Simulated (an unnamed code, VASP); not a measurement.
# B2Ru in two plane-wave programs

Aim: how closely do two programs agree when they are given the same cell, functional and k mesh? The structure shown comes from an earlier run, which isn't shown and may have moved the atoms alone.

Calculated with the unnamed code; plane waves, with VASP 6.6.1 beside it; LDA.

## 1. The structure

It takes space group Pmmn (No. 59, orthorhombic). Conventional cell: a = 2.836 Å, b = 4.592 Å, c = 3.998 Å, α = 90.00°, β = 90.00°, γ = 90.00°. Nearest to B lie 3 B at 1.80 to 1.86 Å and 4 Ru at 2.14 to 2.24 Å. Nearest to Ru lie 8 B at 2.14 to 2.24 Å. Farther neighbours are not listed.

## 2. The unnamed code: elastic constants, LDA

The unnamed code runs on its default PAW (the set named soft_2) files.

Elastic constants are differences of stresses under small strains, so they test the stress and the mesh.

input.yaml

```yaml
crystal:
  lattice:
    - [2.8359356965, 0.0, 0.0]
    - [0.0, 4.5917621682, 0.0]
    - [0.0, 0.0, 3.9979972606]
  atoms:
    - { symbol: B, position: [0.0, 0.8035810504, 0.3629980389] }
    - { symbol: B, position: [0.0, 0.1964189496, 0.3629980389] }
    - { symbol: B, position: [0.5, 0.3035810504, 0.6370019611] }
    - { symbol: B, position: [0.5, 0.6964189496, 0.6370019611] }
    - { symbol: Ru, position: [0.0, 0.0, 0.8491757475] }
    - { symbol: Ru, position: [0.5, 0.5, 0.1508242525] }
kpoints:
  mp_grid: { grid: [8, 6, 6] }
hamiltonian:
  xc: lda
scf:
  occupations: { method: gaussian, width: 0.05 }
output:
  forces: true
  stress: true
  eigenvalues: true
elastic:
  mode: relaxed_ion
  stencil: two_point
  amplitude: 0.002
```

Started as:

```
$ dft run input.yaml --threads 4 --pin off --max-ram 16384MiB --backend cpu --events-out ev --progress --plain --runs-dir out
```

Numbers of over 12 decimals in the logs are rounded to 6 here.

The log of the run:

```text
Engine: dft, x86_64-unknown-linux-gnu
Pseudopotentials: kind: paw
Pseudopotential: B, paw, valence charge 3, recommended cutoff 420 eV (normal), B.paw
Pseudopotential: Ru, paw, valence charge 16, recommended cutoff 420 eV (normal), Ru.paw
Functional definition: SPW92
  exchange = slater_x
  correlation = pw_c
Crystal: 6 atoms, lattice volume = 52.062 Å³
Basis set: ecut = 420 eV, 1003 PW (Γ)
Bands: 28, of which v1, the nominal top of the filled ones, is band 22 counted from 1 (21 counted from 0)
Symmetry: 8 space group operations
Space group: Pmmn (ITA 59), of the structure as read, at distance tolerance 3.7e-5 Å
k-points: 80 of 288
Non-local potential: B, projectors of the file, l = 0: 2, l = 1: 2, l = 2: 1
Non-local potential: Ru, projectors of the file, l = 0: 3, l = 1: 2, l = 2: 2, l = 3: 1
PAW form: soft (Blöchl's): semilocal exchange-correlation on the pseudo side does not see the compensation charge
PAW frozen core: B, regenerated for the run's functional, and the local potential with it (the file was generated under x = pbe(κ = 0.804, μ = 0.219515), c = pbe(β = 0.066725))
PAW frozen core: Ru, regenerated for the run's functional, and the local potential with it (the file was generated under x = pbe(κ = 0.804, μ = 0.219515), c = pbe(β = 0.066725))
PAW one-centre angular grid: B, 110 points (default); XC on 64 Gauss nodes
PAW one-centre angular grid: Ru, 590 points (default); XC on 64 Gauss nodes
Initial density: superposition of atomic densities (neutral atoms: chi_scale 0, normalization atom), corrected by the library's trained network
Initial wavefunctions: pseudopotential atomic-orbital guess
Functional: x = slater, c = lda
SCF iter   1: F=—  HF=-12117.540666 eV  |F-HF|=—  |Δ(HF+E_count)|=         —  Δρ=7.97e-3  dr2=1.38e-2  ethr=1.77e-3  ⟨swp⟩=5.9  Hψ=9465  notcnv=0  defer=1
preconditioner: auto → Kerker (q_TF=auto, 2.653 Å⁻¹)  [metal: Δε(μ)=0.006 eV  Ē_g=8.592 eV  σ=0.050 eV  W_gap=0.07  n_scr=14 (ndim 8)  ℏωp=27.2 eV  f_vac=0.000  D(μ)=1.95/eV (n_scr^D=14)]
SCF iter   2: F=—  HF=-12117.538801 eV  |F-HF|=—  |Δ(HF+E_count)|=   1.86e-3  Δρ=4.34e-3  dr2=4.94e-3  ethr=3.15e-5  ⟨swp⟩=1.8  Hψ=3233  notcnv=0  defer=3
SCF iter   3: F=—  HF=-12117.537555 eV  |F-HF|=—  |Δ(HF+E_count)|=   1.25e-3  Δρ=4.77e-4  dr2=1.66e-4  ethr=1.12e-5  ⟨swp⟩=2.4  Hψ=3679  notcnv=0  defer=3
SCF iter   4: F=—  HF=-12117.537511 eV  |F-HF|=—  |Δ(HF+E_count)|=   4.39e-5  Δρ=1.15e-4  dr2=7.65e-6  ethr=3.76e-7  ⟨swp⟩=2.0  Hψ=3221  notcnv=0  defer=3
SCF iter   5: F=—  HF=-12117.537509 eV  |F-HF|=—  |Δ(HF+E_count)|=   2.06e-6  Δρ=3.19e-5  dr2=5.02e-7  ethr=1.74e-8  ⟨swp⟩=2.3  Hψ=3208  notcnv=0  defer=3
SCF iter   6: F=—  HF=-12117.537508 eV  |F-HF|=—  |Δ(HF+E_count)|=   8.33e-7  Δρ=9.42e-6  dr2=4.70e-8  ethr=1.14e-9  ⟨swp⟩=2.4  Hψ=3678  notcnv=0  defer=3
SCF iter   7: F=—  HF=-12117.537508 eV  |F-HF|=—  |Δ(HF+E_count)|=   6.00e-9  Δρ=2.34e-6  dr2=2.61e-9  ethr=1.07e-10  ⟨swp⟩=2.6  Hψ=3441  notcnv=0  defer=3
SCF iter   8: F=—  HF=-12117.537508 eV  |F-HF|=—  |Δ(HF+E_count)|=  4.95e-10  Δρ=6.45e-7  dr2=1.01e-10  ethr=5.93e-12  ⟨swp⟩=2.0  Hψ=3206  notcnv=0  defer=3
SCF iter   9: F=—  HF=-12117.537508 eV  |F-HF|=—  |Δ(HF+E_count)|=  1.64e-11  Δρ=1.66e-7  dr2=1.04e-11  ethr=2.29e-13 (applied; sched 1.00e-12)  ⟨swp⟩=2.1  Hψ=3751  notcnv=0  defer=30
SCF iter  10: F=—  HF=-12117.537508 eV  |F-HF|=—  |Δ(HF+E_count)|=  5.46e-12  Δρ=2.67e-8  dr2=2.22e-13  ethr=2.36e-14 (applied; sched 1.00e-12)  ⟨swp⟩=2.5  Hψ=3479  notcnv=0  defer=125
[...]
SCF 1 converged in 11 iterations: F = -12117.537508 eV  dr2 = 6.36e-15
  greatest PAW one-centre occupation: 0.999 electrons in one spin orbital (limit 2), on the Ru atom at site 5 (counted from 0), in its partial waves of l = 0
relax step   1: F+E_penalty+E_count = -12117.53750837 eV  Δ(F+E_penalty+E_count) = +0.000e0 eV  max|allowed force component| = 2.611e-4 eV/Å  Δτ_max = 0.0000 Å  (11 SCF iters, accepted)
Initial density: handed on by an earlier stage of this run
Initial wavefunctions: pseudopotential atomic-orbital guess (no wavefunctions were taken with the density)
[...]
preconditioner: auto → Kerker (q_TF=auto, 2.653 Å⁻¹)  [metal: Δε(μ)=0.009 eV  Ē_g=8.593 eV  σ=0.050 eV  W_gap=0.11  n_scr=14 (ndim 8)  ℏωp=27.2 eV  f_vac=0.000  D(μ)=1.76/eV (n_scr^D=10)]
[...]
SCF 59 converged in 9 iterations: F = -12117.537378 eV  dr2 = 8.28e-20
relax step   3: F+E_penalty+E_count = -12117.53737788 eV  Δ(F+E_penalty+E_count) = -1.082e-9 eV  max|allowed force component| = 6.619e-6 eV/Å  Δτ_max = 0.0000 Å  (9 SCF iters, accepted)
[...]
SCF iter   1: F=—  HF=-12117.537378 eV  |F-HF|=—  |Δ(HF+E_count)|=         —  Δρ=1.03e-10  dr2=1.23e-18  ethr=1.00e-12  ⟨swp⟩=2.1  Hψ=13735  notcnv=0
iter 2 did not close the SCF: its close was put off for the readings that it lacked (scf_convergence_deferred on its scf_iter line)
SCF iter   2: F=-12117.537378 eV  HF=-12117.537378 eV  |F-HF|=0.00e0  |Δ(HF+E_count)|=    0.00e0  Δρ=4.75e-11  dr2=2.57e-19  ethr=2.27e-16 (applied; sched 1.00e-12)  ⟨swp⟩=2.2  Hψ=5372  notcnv=0
[...]
E_xc         = -511.236317
  E_vxc        = -635.632643  (∫ρ·V_xc dr)
  E_paw        = -6972.851724  (= ΣΔE_a)
  E_vpaw       = -461.448498  (= ΣTr[D̂ρ^β])
  E_aug_tail   = -0.000514  (compensation charges beyond the density's cutoff)
  E_ewald      = -4407.325319
  E_core_change = 1.326707  (= ΣΔE_core)
  E_smearing   = -0.002200  (= −TS)
  E_closure    = 0.000000  (closes the sum)
  Σ components = -12117.537508   (vs F -12117.537508, Δ=0.00e0)
--- Forces (eV/Å), atoms counted from 1 ---
  atom   1  B      0.00000000    -0.00000702     0.00000075
  atom   2  B      0.00000000     0.00000702     0.00000075
  atom   3  B     -0.00000000    -0.00000702    -0.00000075
  atom   4  B      0.00000000     0.00000702    -0.00000075
  atom   5  Ru     0.00000000     0.00000000     0.00000296
  atom   6  Ru     0.00000000     0.00000000    -0.00000296
  max |Σ_I F_I| component: 0.00e0 eV/Å
--- Stress (GPa, compression-positive) ---
        0.002549       0.000000       0.000000
        0.000000       0.000787       0.000000
        0.000000       0.000000      -0.003007
  P = ⅓ Tr σ = 0.0001 GPa (0.001 kbar)
--- Band table (eV; the first three rows and the last of 80) ---
  k-point 0: bands = [... 18 lower, 15.0395, 15.9343, 16.3011, 16.9416, 18.1369, 20.0624, 22.3015, 22.3342, ... 2 higher]
  k-point 1: bands = [... 18 lower, 14.7900, 16.0789, 16.3476, 16.6959, 18.7389, 19.6100, 21.9643, 22.3081, ... 2 higher]
  k-point 2: bands = [... 18 lower, 14.5981, 16.0899, 16.1109, 16.2698, 18.3348, 20.0854, 20.1132, 22.2654, ... 2 higher]
  k-point 79: bands = [... 18 lower, 14.9041, 14.9041, 15.5899, 15.5899, 19.1065, 19.1065, 19.2598, 19.2598, ... 2 higher]
--- Elastic constants: 6 strain directions × 2 members + reference (group order 8) ---
  dense FFT box of the reference and of every strained cell: 20×32×27
  strains applied: 11, 22, 33, 23, 13, 12; error gains: componentwise 1.00 (the most a stress slope's error grows in a printed constant), spectral 1.00 (1 for all six strains in a standard setting)
  reference relaxed by the batch: 3 steps; max|allowed force component| 2.61e-4 eV/Å at the deck's positions, 7.02e-6 at the last accepted step, 7.02e-6 by the solve of record
  largest displacement 1.6e-5 Å; the constants are those of the deck's cell at these positions:
  atoms:
    - { symbol: B, position: [0, 0.803580, 0.362994] }
    - { symbol: B, position: [0, 0.196420, 0.362994] }
    - { symbol: B, position: [0.5, 0.303580, 0.637006] }
    - { symbol: B, position: [0.5, 0.696420, 0.637006] }
    - { symbol: Ru, position: [0, 0, 0.849174] }
    - { symbol: Ru, position: [0.5, 0.5, 0.150826] }
  C = ∂σ_k/∂η_j (tension-positive GPa; Voigt order 11 22 33 23 13 12):
       503.475    213.318    133.734      0.000      0.000      0.000
       213.169    550.484    174.905      0.000      0.000      0.000
       133.647    174.966    785.779      0.000      0.000      0.000
         0.000      0.000      0.000    249.177      0.000      0.000
         0.000      0.000      0.000      0.000    103.558      0.000
         0.000      0.000      0.000      0.000      0.000    186.704
  reference stress σ⁰ (GPa):     -0.003     -0.001      0.003     -0.000     -0.000     -0.000
  C* (energy form; C + prestress term) asymmetry max|C*_kj − C*_jk| = 1.476e-1 GPa — a small one proves nothing (zero by symmetry where the batch's group is 432, −43m or m−3m); a large one is finite-difference/SCF noise where every solve meets its electron count
  moduli (Voigt/Reuss/Hill, GPa): K = 320.39/313.90/317.14   G = 195.75/172.23/183.99   E = 462.52   ν = 0.257
  mechanically stable: yes (min eigenvalue of sym C = 103.56 GPa)
  strain η (Voigt 11):  stress-route row diagonal C_11 = 503.47 GPa, energy-path curvature d²(F+E_count+ΔE)/dδ²/Ω₀ = 503.12 GPa
         δ    σ_11 (GPa)             F (eV)   n_scf  n_hpsi   n_pw
    -2.000e-3      -1.0178      -12117.5371795       6   27154   1042   relax 4 steps, max|allowed force component| 2.47e-6 eV/Å
     2.000e-3       0.9961      -12117.5371491       6   27197   1042   relax 3 steps, max|allowed force component| 5.37e-6 eV/Å
  strain η (Voigt 22):  stress-route row diagonal C_22 = 550.48 GPa, energy-path curvature d²(F+E_count+ΔE)/dδ²/Ω₀ = 550.28 GPa
         δ    σ_22 (GPa)             F (eV)   n_scf  n_hpsi   n_pw
    -2.000e-3      -1.1014      -12117.5371445       6   27397   1042   relax 4 steps, max|allowed force component| 2.98e-7 eV/Å
     2.000e-3       1.1006      -12117.5371335       6   27333   1042   relax 3 steps, max|allowed force component| 3.51e-6 eV/Å
  strain η (Voigt 33):  stress-route row diagonal C_33 = 785.78 GPa, energy-path curvature d²(F+E_count+ΔE)/dδ²/Ω₀ = 785.29 GPa
         δ    σ_33 (GPa)             F (eV)   n_scf  n_hpsi   n_pw
    -2.000e-3      -1.5820      -12117.5369924       6   27344   1042   relax 4 steps, max|allowed force component| 3.81e-6 eV/Å
     2.000e-3       1.5612      -12117.5370081       6   27437   1042   relax 3 steps, max|allowed force component| 2.81e-6 eV/Å
  strain η (Voigt 23):  stress-route row diagonal C_44 = 249.18 GPa, energy-path curvature d²(F+E_count+ΔE)/dδ²/Ω₀ = 249.16 GPa
         δ    σ_23 (GPa)             F (eV)   n_scf  n_hpsi   n_pw
    -2.000e-3      -0.4984      -12117.5373430       6   34358   1042   relax 5 steps, max|allowed force component| 9.86e-6 eV/Å
     2.000e-3       0.4984      -12117.5373430       6   34358   1042   relax 4 steps, max|allowed force component| 3.03e-5 eV/Å
  strain η (Voigt 13):  stress-route row diagonal C_55 = 103.56 GPa, energy-path curvature d²(F+E_count+ΔE)/dδ²/Ω₀ = 103.37 GPa
         δ    σ_13 (GPa)             F (eV)   n_scf  n_hpsi   n_pw
    -2.000e-3      -0.2071      -12117.5374254       6   35880   1042   relax 5 steps, max|allowed force component| 8.25e-6 eV/Å
     2.000e-3       0.2071      -12117.5374254       6   35907   1042   relax 3 steps, max|allowed force component| 1.94e-5 eV/Å
  strain η (Voigt 12):  stress-route row diagonal C_66 = 186.70 GPa, energy-path curvature d²(F+E_count+ΔE)/dδ²/Ω₀ = 186.70 GPa
         δ    σ_12 (GPa)             F (eV)   n_scf  n_hpsi   n_pw
    -2.000e-3      -0.3734      -12117.5373779       6   35482   1042   relax 3 steps, max|allowed force component| 1.11e-5 eV/Å
     2.000e-3       0.3734      -12117.5373779       6   35414   1042   relax 3 steps, max|allowed force component| 6.62e-6 eV/Å
[key lines of the parts left out:]
SCF converged after 14 iterations
Free energy (F): -12117.537508 eV
Fermi energy:    18.221217 eV
```

Run time: 56 s. Hardware: 4 threads of Intel Xeon Platinum 8559C (Emerald Rapids), shared host; peak memory 0.51 GiB.

(Part 1 of 2 ends here.)

[Lines on the potential files, build, host, timing and source positions are cut from VASP's logs without a mark.]

[Logs are printed without paths, hosts, clocks, repeated set-up lines and the standing remarks that a program may print on its own settings, such as how far it seeks lower states.]

[Hosts, paths, dates, database ids (printed as entryN), source tags and the programs' standing remarks are cut or masked in the printed files.]

[VASP runs that did not converge can be left out without a line of their own.]
